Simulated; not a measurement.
SrHfO3:

```
Hf Sr O
1.0
     4.11380    0.00000    0.00000
     0.00000    4.11380    0.00000
     0.00000    0.00000    4.11380
Hf Sr O
1 1 3
Direct
  0.00000 0.00000 0.00000
  0.50000 0.50000 0.50000
  0.00000 0.00000 0.50000
  0.00000 0.50000 0.00000
  0.50000 0.00000 0.00000
```

```yaml
Program: an electronic-structure code
Task: single point
Functional: PBE
Potentials_or_basis: built-in PAW
Cutoff: "420 eV (not typed: the program's choice for these potentials)"
k_mesh: 7 × 7 × 7
Occupations: fermi-dirac, width 0.05 eV
Spin: no spin polarisation
```

On this cell: pressure 4.5 GPa; largest force zero by symmetry; band gap on the k mesh 3.88 eV, indirect (least direct gap 4.01 eV).

The same run follows on a disturbed copy (atoms moved at random, drawn with an rms of 0.05 Å):

```
CELL_PARAMETERS angstrom
4.11380 0.00000 0.00000
0.00000 4.11380 0.00000
0.00000 0.00000 4.11380
ATOMIC_POSITIONS crystal
Hf 0.99812 0.99808 0.01397
Sr 0.49511 0.50396 0.48743
O 0.00085 0.99579 0.50257
O 0.00319 0.50461 0.99739
O 0.49709 0.00711 0.00054
```

Problem. What does the disturbed cell give?

Solution. The energy moves by +7.0 meV/atom; pressure 4.7 GPa; largest force 0.862 eV/Å; band gap on the k mesh 3.89 eV, indirect (least direct gap 4.03 eV).

Forces on the atoms (eV/Å):
```
Hf  -0.084  0.332 -0.791
Sr  -0.021 -0.047  0.284
O   -0.039  0.062  0.286
O   -0.049 -0.365  0.116
O    0.193  0.018  0.104
```

Stress tensor (GPa, compression positive):
```
 4.48 -0.01  0.04
-0.01  4.62 -0.02
 0.04 -0.02  4.96
```

Caveats: odd divisions of the mesh miss points on the zone boundary, where band edges often lie, so the gap on the mesh can be too wide; spin-orbit coupling is left out, which moves the levels of the heavy elements.

A k mesh can miss the band edges.

Time and hardware: of two timed runs behind this (PBE single point; inputs of 5 atoms), the shorter needed 1.4 s of wall time and the longer 18 s, on 2 threads of Arm Neoverse V2. Launch command: `dft run input.yaml --threads 2 --pin off --max-ram 5120MiB --backend cpu --events-out ev --progress --plain --runs-dir out`. The hosts were shared, and the program was a development build.
